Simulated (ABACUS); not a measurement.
A run of ABACUS 3.10.1:

File INPUT:

```
INPUT_PARAMETERS
suffix              TiClO
calculation         nscf
basis_type          pw
pseudo_dir          ./
symmetry            -1
dft_functional      pbesol
ecutwfc             92.0
pseudo_rcut         7
nspin               1
nbands              36
ks_solver           dav
smearing_method     fd
smearing_sigma      0.00367493
scf_thr             1e-08
scf_nmax            100
mixing_type         broyden
mixing_beta         0.7
init_chg            file
pw_diag_thr         1e-07
out_band            1
kpar                4
```

The input STRU:

```
ATOMIC_SPECIES
Ti 47.8670 Ti.upf
Cl 35.4500 Cl.upf
O 15.9990 O.upf

LATTICE_CONSTANT
1.8897261246

LATTICE_VECTORS
3.3800000000 0.0000000000 0.0000000000
0.0000000000 3.7900000000 0.0000000000
0.0000000000 0.0000000000 8.0300000000

ATOMIC_POSITIONS
Direct

Ti
0.0
2
0.5000000000 0.0000000000 0.8780000000 1 1 1
0.0000000000 0.5000000000 0.1220000000 1 1 1

Cl
0.0
2
0.0000000000 0.0000000000 0.6800000000 1 1 1
0.5000000000 0.5000000000 0.3200000000 1 1 1

O
0.0
2
0.0000000000 0.0000000000 0.0650000000 1 1 1
0.5000000000 0.5000000000 0.9350000000 1 1 1
```

KPT

```
K_POINTS
16
Line
0.00000000 0.00000000 0.00000000 6 // G
0.50000000 0.00000000 0.00000000 6 // X
0.50000000 0.50000000 0.00000000 6 // S
0.00000000 0.50000000 0.00000000 6 // Y
0.00000000 0.00000000 0.00000000 6 // G
0.00000000 0.00000000 0.50000000 6 // Z
0.50000000 0.00000000 0.50000000 6 // U
0.50000000 0.50000000 0.50000000 6 // R
0.00000000 0.50000000 0.50000000 6 // T
0.00000000 0.00000000 0.50000000 1 // Z
0.00000000 0.50000000 0.00000000 6 // Y
0.00000000 0.50000000 0.50000000 1 // T
0.50000000 0.00000000 0.50000000 6 // U
0.50000000 0.00000000 0.00000000 1 // X
0.50000000 0.50000000 0.00000000 6 // S
0.50000000 0.50000000 0.50000000 1 // R
```

Potentials or basis: PseudoDojo NC SR 0.5 PBE stringent, plane waves.

Command:

```sh
$ OMP_NUM_THREADS=1 mpirun -np 4 abacus > log
```

Hardware: 4 MPI ranks on Intel(R) Xeon(R) Platinum 8259CL CPU @ 2.50GHz (Skylake/Cascade Lake), on a shared host.

**Question.** Estimate the wall time of this run.

**Answer.** It took 59 s on 4 MPI ranks on Intel(R) Xeon(R) Platinum 8259CL CPU @ 2.50GHz (Skylake/Cascade Lake), with other jobs on the host, peak memory 1.1 GiB a rank. Counts: scf iterations 1, k points 76, bands 36, ranks 4.
